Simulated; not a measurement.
Input and command of a calculation (plane waves; scalar-relativistic PAW potentials unless the input names others):

```yaml
crystal:
  lattice:
    - [0.0, 5.7420113531, 5.7420113531]
    - [5.7420113531, 0.0, 5.7420113531]
    - [5.7420113531, 5.7420113531, 0.0]
  atoms:
    - { symbol: Cs, position: [0.25, 0.25, 0.25] }
    - { symbol: Cs, position: [0.75, 0.75, 0.75] }
    - { symbol: Ag, position: [0.5, 0.5, 0.5] }
    - { symbol: Bi, position: [0.0, 0.0, 0.0] }
    - { symbol: Br, position: [0.2513063765, 0.7486936235, 0.2513063765] }
    - { symbol: Br, position: [0.2513063765, 0.7486936235, 0.7486936235] }
    - { symbol: Br, position: [0.7486936235, 0.2513063765, 0.7486936235] }
    - { symbol: Br, position: [0.7486936235, 0.2513063765, 0.2513063765] }
    - { symbol: Br, position: [0.2513063765, 0.2513063765, 0.7486936235] }
    - { symbol: Br, position: [0.7486936235, 0.7486936235, 0.2513063765] }
basis:
  ecutwfc: 420
kpoints:
  mp_grid: { grid: [4, 4, 4], kspacing: 0.3 }
hamiltonian:
  xc: pbe
scf:
  occupations: { method: gaussian, width: 0.02 }
  max_iter: 50
output:
  forces: true
  eigenvalues: true
  stress: true
```

```bash
dft run input.yaml --threads 2 --pin off --max-ram 5120MiB --backend cpu --events-out ev --progress --plain --runs-dir out
```

Problem. What is wrong with this input?

Solution. The program refuses it, because of a mesh typed together with a spacing (kpoints.mp_grid.kspacing: not typed → 0.3). Without that key it is accepted.

Abridged log:
```
Error: invalid value for `kpoints.mp_grid.kspacing`: mutually exclusive with `grid` — set one or the other
```